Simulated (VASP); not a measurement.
# SnSe2 (P-3m1) in VASP: notebook, part 2 of 2

VASP 6.6.1. Earlier steps stand in the parts before.

### 10 Equation of state, PBE, 24.70 Å³/atom (volume scaled by 0.96)

Input file INCAR:

```
SYSTEM = SnSe2
PREC     = Accurate       ! precision mode
ENCUT    = 520            ! plane-wave cutoff, eV
EDIFF    = 1E-7           ! SCF threshold, eV
ISMEAR   = -1             ! smearing method
SIGMA    = 0.05           ! smearing width, eV
LREAL    = .False.        ! projectors in reciprocal space
LASPH    = .True.         ! aspherical terms in the spheres
NELM     = 80             ! most SCF steps
ALGO     = Normal         ! electronic algorithm
ISIF     = 2              ! what is computed and relaxed
LWAVE    = .False.        ! write WAVECAR
LCHARG   = .False.        ! write CHGCAR
GGA      = PE             ! functional
NBANDS   = 20             ! bands
```

Input file KPOINTS:

```
regular mesh
0
Gamma
  8 8 5
  0 0 0
```

Input file POSCAR:

```
SnSe2
1.0
    3.7594936861      0.0000000000      0.0000000000
   -1.8797468431      3.2558170375      0.0000000000
    0.0000000000      0.0000000000      6.0530709152
Sn Se
1 2
Direct
    0.0000000000      0.0000000000      0.0000000000
    0.6666666667      0.3333333333      0.7510000000
    0.3333333333      0.6666666667      0.2490000000
```

Launch:

```console
> cat potpaw_PBE.64/Sn_d/POTCAR potpaw_PBE.64/Se/POTCAR > POTCAR
> mpirun -np 1 vasp_std > vasp.out
```

Wall time 46 s (1 thread of Intel Xeon Platinum 8488C (Sapphire Rapids), shared host); peak memory 0.21 GiB.

Results (log left out):

- Free energy: -11.6034 eV
- Pressure: 9.3 GPa
- Largest force: 1.245 eV/Å
- Band gap on the k mesh: 0.86 eV, indirect (least direct gap 1.28 eV)

Caveat: spin-orbit coupling is left out, which moves the levels of the heavy elements; an odd mesh through Γ misses points on the zone boundary, where band edges often lie; this functional lacks dispersion, which binds the layers, so the pressure and a relaxed spacing across them are unreliable; forces of over 1 eV/Å show positions far from the minimum, so gaps and moduli don't describe the material at rest.

### 11 Equation of state, PBE, 25.21 Å³/atom (volume scaled by 0.98)

Input file INCAR:

```
SYSTEM = SnSe2
ALGO = Normal
EDIFF = 1E-7
ENCUT = 520
GGA = PE
ISIF = 2
ISMEAR = -1
LASPH = .True.
LCHARG = .False.
LREAL = .False.
LWAVE = .False.
NBANDS = 20
NELM = 80
PREC = Accurate
SIGMA = 0.05
```

Input file KPOINTS:

```
k-points
0
Gamma
  8 8 5
  0 0 0
```

Input file POSCAR:

```
SnSe2
1.0
    3.7854220481      0.0000000000      0.0000000000
   -1.8927110241      3.2782716577      0.0000000000
    0.0000000000      0.0000000000      6.0948175511
Sn Se
1 2
Direct
    0.0000000000      0.0000000000      0.0000000000
    0.6666666667      0.3333333333      0.7510000000
    0.3333333333      0.6666666667      0.2490000000
```

Launch:

```console
> cat potpaw_PBE.64/Sn_d/POTCAR potpaw_PBE.64/Se/POTCAR > POTCAR
> mpirun -np 1 vasp_std > vasp.out
```

Wall time 46 s (1 thread of Intel Xeon Platinum 8488C (Sapphire Rapids), shared host); peak memory 0.21 GiB.

Results (log left out):

- Free energy: -11.6838 eV
- Pressure: 7.4 GPa
- Largest force: 1.015 eV/Å
- Band gap on the k mesh: 0.83 eV, indirect (least direct gap 1.18 eV)

Caveat: spin-orbit coupling is left out, which moves the levels of the heavy elements; an odd mesh through Γ misses points on the zone boundary, where band edges often lie; this functional lacks dispersion, which binds the layers, so the pressure and a relaxed spacing across them are unreliable; forces of over 1 eV/Å show positions far from the minimum, so gaps and moduli don't describe the material at rest.

### 12 Equation of state, PBE, 26.24 Å³/atom (volume scaled by 1.02)

Input file INCAR:

```
PREC = Accurate ; ENCUT = 520
EDIFF = 1E-7 ; ISMEAR = -1
SIGMA = 0.05 ; LREAL = False
LASPH = True ; NELM = 60
ALGO = Normal ; ISIF = 2
LWAVE = False ; LCHARG = False
GGA = PE ; NBANDS = 20
```

Input file KPOINTS:

```
regular mesh
0
Gamma
  8 8 5
```

Input file POSCAR:

```
SnSe2
1.0
    3.8362391461      0.0000000000      0.0000000000
   -1.9181195731      3.3222805555      0.0000000000
    0.0000000000      0.0000000000      6.1766369459
Sn Se
1 2
Direct
    0.0000000000      0.0000000000      0.0000000000
    0.6666666667      0.3333333333      0.7510000000
    0.3333333333      0.6666666667      0.2490000000
```

Potentials or basis: VASP PAW PBE potentials, release 64 (Sn_d, Se).

Launch:

```console
> cat potpaw_PBE.64/Sn_d/POTCAR potpaw_PBE.64/Se/POTCAR > POTCAR
> mpirun -np 1 vasp_std > vasp.out
```

Run time: 63 s. Hardware: 1 thread of Intel Xeon Platinum 8488C (Sapphire Rapids), shared host; peak memory 0.22 GiB.

Results (log left out):

* Free energy: -11.7931 eV
* Pressure: 4.1 GPa
* Largest force: 0.609 eV/Å
* Band gap on the k mesh: 0.78 eV, indirect (least direct gap 1.01 eV)

Caveat: spin-orbit coupling is left out, which moves the levels of the heavy elements; an odd mesh through Γ misses points on the zone boundary, where band edges often lie; this functional lacks dispersion, which binds the layers, so the pressure and a relaxed spacing across them are unreliable.

### 13 Equation of state, PBE, 26.76 Å³/atom (volume scaled by 1.04)

Input file INCAR:

```
SYSTEM = SnSe2
ALGO     = Normal         ! electronic algorithm
EDIFF    = 1E-7           ! SCF threshold, eV
ENCUT    = 520            ! plane-wave cutoff, eV
GGA      = PE             ! functional
ISIF     = 2              ! what is computed and relaxed
ISMEAR   = -1             ! smearing method
LASPH    = .TRUE.         ! aspherical terms in the spheres
LCHARG   = .FALSE.        ! write CHGCAR
LREAL    = .FALSE.        ! projectors in reciprocal space
LWAVE    = .FALSE.        ! write WAVECAR
NBANDS   = 20             ! bands
NELM     = 60             ! most SCF steps
PREC     = Accurate       ! precision mode
SIGMA    = 0.05           ! smearing width, eV
```

Input file KPOINTS:

```
k-points
0
G
  8 8 5
  0 0 0
```

Input file POSCAR:

```
SnSe2
1.0
    3.8611504880      0.0000000000      0.0000000000
   -1.9305752440      3.3438544104      0.0000000000
    0.0000000000      0.0000000000      6.2167461018
Sn Se
1 2
Direct
    0.0000000000      0.0000000000      0.0000000000
    0.6666666667      0.3333333333      0.7510000000
    0.3333333333      0.6666666667      0.2490000000
```

Launch:

```console
> cat potpaw_PBE.64/Sn_d/POTCAR potpaw_PBE.64/Se/POTCAR > POTCAR
> mpirun -np 1 vasp_std > vasp.out
```

Wall time 52 s (1 thread of Intel Xeon Platinum 8488C (Sapphire Rapids), shared host); peak memory 0.22 GiB.

It converged, with:

```
Free energy            : -11.8254 eV
Pressure               : 2.6 GPa
Largest force          : 0.428 eV/Å
Band gap on the k mesh : 0.75 eV, indirect (least direct gap 0.93 eV)
```

Caveat: spin-orbit coupling is left out, which moves the levels of the heavy elements; an odd mesh through Γ misses points on the zone boundary, where band edges often lie; this functional lacks dispersion, which binds the layers, so the pressure and a relaxed spacing across them are unreliable.

### 14 Equation of state, PBE, 27.27 Å³/atom (volume scaled by 1.06)

Input file INCAR:

```
SYSTEM = SnSe2
PREC = Accurate ; ENCUT = 520
EDIFF = 1E-7 ; ISMEAR = -1
SIGMA = 0.05 ; LREAL = .False.
LASPH = .True. ; NELM = 80
ALGO = Normal ; ISIF = 2
LWAVE = .False. ; LCHARG = .False.
GGA = PE ; NBANDS = 20
```

Input file KPOINTS:

```
Automatic mesh
0
Gamma
  8 8 5
  0 0 0
```

Input file POSCAR:

```
SnSe2
1.0
    3.8857444663      0.0000000000      0.0000000000
   -1.9428722331      3.3651534204      0.0000000000
    0.0000000000      0.0000000000      6.2563442784
Sn Se
1 2
Direct
    0.0000000000      0.0000000000      0.0000000000
    0.6666666667      0.3333333333      0.7510000000
    0.3333333333      0.6666666667      0.2490000000
```

Launch:

```console
> cat potpaw_PBE.64/Sn_d/POTCAR potpaw_PBE.64/Se/POTCAR > POTCAR
> mpirun -np 1 vasp_std > vasp.out
```

It took 61 s on 1 thread of Intel Xeon Platinum 8488C (Sapphire Rapids), shared host; peak memory 0.22 GiB.

Results (log left out):

```yaml
Free_energy: -11.8449 eV
Pressure: 1.4 GPa
Largest_force: 0.262 eV/Å
Band_gap_on_the_k_mesh: 0.72 eV, indirect (least direct gap 0.86 eV)
```

Caveat: spin-orbit coupling is left out, which moves the levels of the heavy elements; an odd mesh through Γ misses points on the zone boundary, where band edges often lie; this functional lacks dispersion, which binds the layers, so the pressure and a relaxed spacing across them are unreliable.

### 15 Equation of state, PBE

Potentials or basis: VASP PAW PBE potentials, release 64 (Sn_d, Se).

This step only gathers the single runs of the series.

Results:

- Equilibrium volume: 27.91 Å³/atom (rough: see the caveat)
- Bulk modulus at fixed shape and positions: 57 GPa (rough)

Energy against volume, from the lowest point:
```csv
volume (Å³/atom),energy (meV/atom)
24.182,113.91
24.697,80.52
25.212,53.73
25.726,32.85
26.241,17.29
26.755,6.50
27.270,0.00
```

Caveat: the minimum lies near or beyond the end of the volumes run; the cell was scaled at fixed shape and fractional positions, which overstates the stiffness of a crystal with free parameters, most of all of layers and chains; this functional lacks dispersion, which binds the layers, so the pressure and a relaxed spacing across them are unreliable.
